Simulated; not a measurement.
AlAs (started from an entry of an open crystallographic database), relaxed with r2SCAN. Space group F-43m (No. 216), cubic; a = 5.678 Å in the conventional setting, 22.88 Å³ an atom. Around Al lie 4 As at 2.46 Å; around As lie 4 Al at 2.46 Å.

The axes x, y and z are those of this cell:
```
CELL_PARAMETERS angstrom
0.00000 2.83893 2.83893
2.83893 0.00000 2.83893
2.83893 2.83893 0.00000
ATOMIC_POSITIONS crystal
Al 0.00000 0.00000 0.00000
As 0.25000 0.25000 0.25000
```

Unstrained: With PBE the valence top lies at Γ and the conduction bottom at X, 1.460 eV higher; the smallest vertical gap, at Γ, is 1.983 eV. With r2SCAN the valence top lies at Γ and the conduction bottom at X, 1.815 eV higher; the smallest vertical gap, at Γ, is 2.631 eV. HSE06 gives an indirect gap of 2.093 eV, from Γ to X; the least direct gap is 2.875 eV at Γ. Meshes: PBE 8×8×8, r2SCAN 8×8×8, HSE06 6×6×6. Strains are changes of length per length, and xy shears are angles. After each strain the atoms were relaxed again with r2SCAN within the symmetry that the strain leaves, so tilts or polar shifts that break it weren't tested; points keep the names that they have in the unstrained zone. No spin polarisation and no zero-point or thermal motion.

Problem. One strain changed the r2SCAN stress by xx +5.77, yy +5.77, zz +5.77 GPa (compression positive) and the gap by -0.119 eV (PBE), -0.106 eV (r2SCAN), -0.115 eV (HSE06). Which kind of strain was it, and roughly how large?

Solution. Isotropic -2.18 % on every length. The pattern of the stress gives the kind; the size needs the stiffness, so it is an estimate.

Problem. Estimate what uniaxial +3.83 % along y, other directions held does to the gap.

Solution. PBE: the gap goes from 1.460 to 1.401 eV (-0.059 eV); with r2SCAN the top three valence levels at Γ, degenerate before, become 2+1 from the top over 201 meV. r2SCAN: the gap goes from 1.815 to 1.740 eV (-0.075 eV). HSE06: the gap goes from 2.093 to 2.023 eV (-0.070 eV). The r2SCAN energy rises by 12.0 meV an atom.

Problem. Apply uniaxial -2.69 % along z, other directions held. How far does the gap move, against the unstrained cell?

Solution. PBE: the gap goes from 1.460 to 1.240 eV (-0.220 eV); with r2SCAN the top three valence levels at Γ, degenerate before, become 1+2 from the top over 135 meV. r2SCAN: the gap goes from 1.815 to 1.589 eV (-0.226 eV). HSE06: the gap goes from 2.093 to 1.865 eV (-0.228 eV). The r2SCAN energy rises by 6.1 meV an atom.

Problem. Apply xy shear, engineering strain (angle) +2.73 %. How far does the gap move, against the unstrained cell?

Solution. PBE: the gap goes from 1.460 to 1.304 eV (-0.156 eV); with r2SCAN the top three valence levels at Γ, degenerate before, become 1+1+1 from the top over 230 meV. r2SCAN: the gap goes from 1.815 to 1.650 eV (-0.165 eV). HSE06: the gap goes from 2.093 to 1.931 eV (-0.162 eV). The r2SCAN energy rises by 3.1 meV an atom.

The runs are scalar-relativistic, without spin-orbit coupling.

The meshes of the hybrids are coarse, so their gaps aren't converged to the digits shown.

The splittings at Γ are without spin-orbit coupling, which regroups them where it is of like size or larger.

Wall times with 2 atoms in the input: PBE single point (5 runs), 0.82 to 1.9 s each; r2SCAN single point (5 runs), 1.9 to 4.5 s each; HSE06 single point (5 runs), 29 to 37 s each. They ran on 4 threads of Arm Neoverse V1. Launch command: `dft run input.yaml --threads 4 --pin off --max-ram 5529MiB --backend cpu --events-out ev --progress --plain --runs-dir out`. This isn't a like-for-like benchmark. The hosts were shared with other jobs. The program was a development build.
